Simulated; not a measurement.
The system is TeWS, a slab with vacuum.

```xyz
6
Lattice="3.3597 0.0000 0.0000 -1.6798 2.9096 0.0000 0.0000 0.0000 23.9689" Properties=species:S:1:pos:R:3 pbc="T T T"
W     1.6798    0.9699   10.8206
W     0.0000    1.9397    3.6058
Te    0.0000    1.9397    8.9182
Te    0.0000    1.9397   12.7220
S     1.6798    0.9699    5.1244
S     1.6798    0.9699    2.0874
```

```yaml
Program: an electronic-structure code
Task: single point
Functional: PBE
Potentials_or_basis: built-in PAW
Cutoff: "420 eV (not typed: the program's choice for these potentials)"
k_mesh: 9 × 9 × 2
Occupations: fermi-dirac, width 0.05 eV
Spin: no spin polarisation
```

On this cell: largest force 0.092 eV/Å; band gap on the k mesh 0.16 eV, indirect (least direct gap 0.19 eV).

The same run follows on a disturbed copy (atoms moved at random, drawn with an rms of 0.05 Å):

```xyz
6
Lattice="3.3597 0.0000 0.0000 -1.6798 2.9096 0.0000 0.0000 0.0000 23.9689" Properties=species:S:1:pos:R:3 pbc="T T T"
W     1.6487    1.0282   10.8450
W    -0.0370    1.9211    3.6282
Te    0.0385    1.9309    8.9494
Te   -0.0182    1.9335   12.7027
S     1.7034    0.9336    5.1486
S     1.6974    0.9001    2.0849
```

What does the disturbed cell give?

The energy moves by +18.2 meV/atom; largest force 1.255 eV/Å; band gap on the k mesh 0.16 eV, indirect (least direct gap 0.21 eV).

Forces on the atoms (eV/Å):
```
W    0.645 -0.997 -0.407
W    0.955 -0.565 -0.299
Te  -0.525  0.496 -0.183
Te  -0.120  0.499  0.604
S   -0.524  0.146 -0.137
S   -0.431  0.421  0.422
```

Stress tensor (GPa, compression positive):
```
 0.41 -0.04  0.44
-0.04 -0.17 -0.31
 0.44 -0.31  0.49
```

Caveats: odd divisions of the mesh miss points on the zone boundary, where band edges often lie, so the gap on the mesh can be too wide; spin-orbit coupling is left out, which moves the levels of the heavy elements.

A k mesh can miss the band edges.

Of two timed runs behind this (PBE single point; inputs of 6 atoms), the shorter took 11 s of wall time and the longer 39 s, on 2 threads of Arm Neoverse V1. Launch command: `dft run input.yaml --threads 2 --pin off --max-ram 5120MiB --backend cpu --events-out ev --progress --plain --runs-dir out`. The hosts were shared, and the program was a development build.
